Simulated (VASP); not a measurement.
Set up this calculation in VASP 6.6.1, as the native input.

```yaml
Task: band structure
Functional: HSE06
Potentials_or_basis: VASP PAW PBE potentials, release 64 (Mn_pv, K_sv, F)
Cutoff: 520 eV
k_mesh: 4 × 4 × 4
Occupations: gaussian, width 0.02 eV
Spin: collinear spin, ferromagnetic start
Starting_moments: "[4.0, 0.0, 0.0, 0.0, 0.0] μB"
Ladder: gaps
Grid_for_exact_exchange_PRECFOCK: Fast
Screening_parameter: 0.2 1/A
Further_INCAR_settings: ALGO = Normal; EDIFF = 1e-07; NBANDS = 34
```

KMnF3:

```
Mn K F
1.0
     4.18930    0.00000    0.00000
     0.00000    4.18930    0.00000
     0.00000    0.00000    4.18930
Mn K F
1 1 3
Direct
  0.00000 0.00000 0.00000
  0.50000 0.50000 0.50000
  0.00000 0.00000 0.50000
  0.00000 0.50000 0.00000
  0.50000 0.00000 0.00000
```

These files were run (other wordings do the same):

POSCAR

```
KMnF3
1.0
    4.1893000000      0.0000000000      0.0000000000
    0.0000000000      4.1893000000      0.0000000000
    0.0000000000      0.0000000000      4.1893000000
Mn K F
1 1 3
Direct
    0.0000000000      0.0000000000      0.0000000000
    0.5000000000      0.5000000000      0.5000000000
    0.0000000000      0.0000000000      0.5000000000
    0.0000000000      0.5000000000      0.0000000000
    0.5000000000      0.0000000000      0.0000000000
```

INCAR.step1

```
PREC = Accurate ; ENCUT = 520
EDIFF = 1E-5 ; ISMEAR = 0
SIGMA = 0.02 ; LREAL = F
LASPH = T ; NELM = 100
ALGO = Normal ; ISIF = 2
LWAVE = T ; LCHARG = F
ISPIN = 2 ; MAGMOM = 4 0 0 0 0
LORBIT = 11 ; LMAXMIX = 4
NBANDS = 34 ; GGA = PE
KPAR = 4
```

INCAR.step2

```
PREC = Accurate ; ENCUT = 520
EDIFF = 1E-7 ; ISMEAR = 0
SIGMA = 0.02 ; LREAL = F
LASPH = T ; NELM = 100
ALGO = Normal ; ISIF = 2
LWAVE = F ; LCHARG = F
ISPIN = 2 ; MAGMOM = 4 0 0 0 0
LORBIT = 11 ; LMAXMIX = 4
GGA = PE ; LHFCALC = T
HFSCREEN = 0.2 ; PRECFOCK = Fast
NBANDS = 34 ; ISTART = 1
KPAR = 4
```

KPOINTS

```
Automatic mesh
0
Gamma
  4 4 4
```

KPOINTS_OPT

```
path GXMGRX,MR
12
line-mode
reciprocal
 0.0000000000  0.0000000000  0.0000000000  G
 0.0000000000  0.5000000000  0.0000000000  X

 0.0000000000  0.5000000000  0.0000000000  X
 0.5000000000  0.5000000000  0.0000000000  M

 0.5000000000  0.5000000000  0.0000000000  M
 0.0000000000  0.0000000000  0.0000000000  G

 0.0000000000  0.0000000000  0.0000000000  G
 0.5000000000  0.5000000000  0.5000000000  R

 0.5000000000  0.5000000000  0.5000000000  R
 0.0000000000  0.5000000000  0.0000000000  X

 0.5000000000  0.5000000000  0.0000000000  M
 0.5000000000  0.5000000000  0.5000000000  R
```

Potentials or basis: VASP PAW PBE potentials, release 64 (Mn_pv, K_sv, F).

Command:

```bash
$ cat potpaw_PBE.64/Mn_pv/POTCAR potpaw_PBE.64/K_sv/POTCAR potpaw_PBE.64/F/POTCAR > POTCAR
$ cp INCAR.step1 INCAR
$ mpirun -np 4 vasp_std > vasp.out
$ cp INCAR.step2 INCAR
$ mpirun -np 4 vasp_std > vasp.out
```

Results of the run:

The pressure is 1.5 GPa and the band gap on the k mesh is 3.76 eV, indirect (least direct gap 6.01 eV). The band gap along the path is 3.76 eV, indirect (least direct gap 6.01 eV). The net moment is 5.00 μB per cell. The site moments are Mn +4.65; K -0.00; F +0.06 μB and the valence electrons inside the program's atomic spheres are Mn 11.28; K 7.59; F 6.15.

Caveat: the PAW data sets were made with another functional, which shifts forces and pressure a little; a cell with one magnetic atom can't hold antiferromagnetic order, which such compounds often take.

Run time: 89 min on 4 MPI ranks on Intel(R) Xeon(R) Platinum 8488C (Sapphire Rapids), with other jobs on the host, peak memory 0.42 GiB a rank.
